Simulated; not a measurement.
# Cu on a Si site in SiO$_{2}$

Computed with an electronic-structure code, DFT PBE, scalar-relativistic, plane waves, PAW. Settings: 420 eV cutoff, 2×2×2 k-mesh, shifted by half a step, Gaussian smearing of 0.01 eV, collinear spin.

Host crystal, relaxed:

```
Si O
1.0
     5.08327    0.00000    0.00000
     0.00000    5.08327    0.00000
     0.00000    0.00000    7.09890
Si O
4 8
Direct
  0.70606 0.70606 0.50000
  0.79394 0.20606 0.75000
  0.20606 0.79394 0.25000
  0.29394 0.29394 0.00000
  0.90639 0.75885 0.32570
  0.09361 0.24115 0.82570
  0.75885 0.90639 0.67430
  0.25885 0.59361 0.07570
  0.24115 0.09361 0.17430
  0.40639 0.74115 0.42430
  0.59361 0.25885 0.92430
  0.74115 0.40639 0.57570
```

Supercell of 48 atoms, rows in host cell vectors: 1 1 -1; -1 1 1; 1 -1 1. Atoms relax at the host's cell, keeping the symmetry that the supercell leaves at the site. The cell is small, so energies carry finite-size errors of tenths of an eV. The host's Kohn–Sham gap is 5.51 eV.

Defect: Cu on a Si site at (0.706, 0.706, 0.500) of the host cell, charge +1.

Give the relaxed supercell.

```xyz
48
Lattice="5.0833 5.0833 -7.0989 -5.0833 5.0833 7.0989 5.0833 -5.0833 7.0989" Properties=species:S:1:pos:R:3 pbc="T T T"
Cu    3.7379    3.7379    3.5494
Si    3.5073    3.5073   -3.5494
Si    3.5316   -1.5421    3.5098
Si   -1.5421    3.5316    3.5891
Si    4.0830    1.0528    5.1769
Si   -1.0930    6.0686    5.3532
Si    4.1227    6.2650    5.4506
Si   -1.1253    0.9704    5.3267
Si    1.0528    4.0830    1.9220
Si    6.0686   -1.0930    1.7457
Si    0.9704   -1.1253    1.7722
Si    6.2650    4.1227    1.6483
Si    1.5686    1.5188    0.1747
Si    1.5188    1.5686    6.9242
Si    1.4626    6.5459    0.0000
Si    6.5191    1.4358    0.0000
O     4.6646    4.2701    2.0671
O     4.5437    3.7539   -4.7774
O     4.5435   -1.2860    2.2755
O    -0.4703    3.7642    2.3751
O     0.4141    1.1479    5.8219
O     5.5538   -3.4625    6.0655
O     5.5316    1.1704   -1.2523
O     5.5525    1.1175    5.8504
O     4.2701    4.6646    5.0318
O     3.7539    4.5437   -2.3215
O     3.7642   -0.4703    4.7238
O    -1.2860    4.5435    4.8234
O     1.6288    2.9773    0.8959
O     1.2187    3.0245    7.5569
O     1.2418    8.0721    0.4915
O     6.3597    2.9822    0.5018
O     1.1479    0.4141    1.2770
O     1.6208    0.4705    8.1323
O     1.1175    5.5525    1.2485
O     6.2537    0.4483    1.2523
O     1.9656    4.1108    3.3077
O     7.0797   -1.4163    2.9691
O     2.0051   -1.4424    2.9868
O     2.0506   -1.3166   10.0618
O     2.9773    1.6288    6.2030
O     3.0245    1.2187   -0.4580
O     8.0654    1.2764   -0.5018
O     2.9888    6.3250   -0.4915
O     4.1108    1.9656    3.7912
O    -1.4163    7.0797    4.1298
O    -1.3166    2.0506   11.2349
O    -1.4424    2.0051    4.1121
```
Around the defect: 4 O at 1.83 Å. The run ended with a moment of 4.00 μB, which may not be the ground spin state.

Wall times with 48 atoms in the input, where recorded: PBE single point, 13 s on 4 threads of Arm Neoverse V2; PBE relaxation (3 runs), 7.4 to 21 min each on 4 threads of Intel Xeon at 2.5 GHz (Skylake/Cascade Lake). Launch command: `dft run input.yaml --threads 4 --pin off --max-ram 10240MiB --backend cpu --events-out ev --progress --plain --runs-dir out`. The times give a sense of scale, and aren't a controlled comparison. The machines were shared with other jobs. The program was a development build.
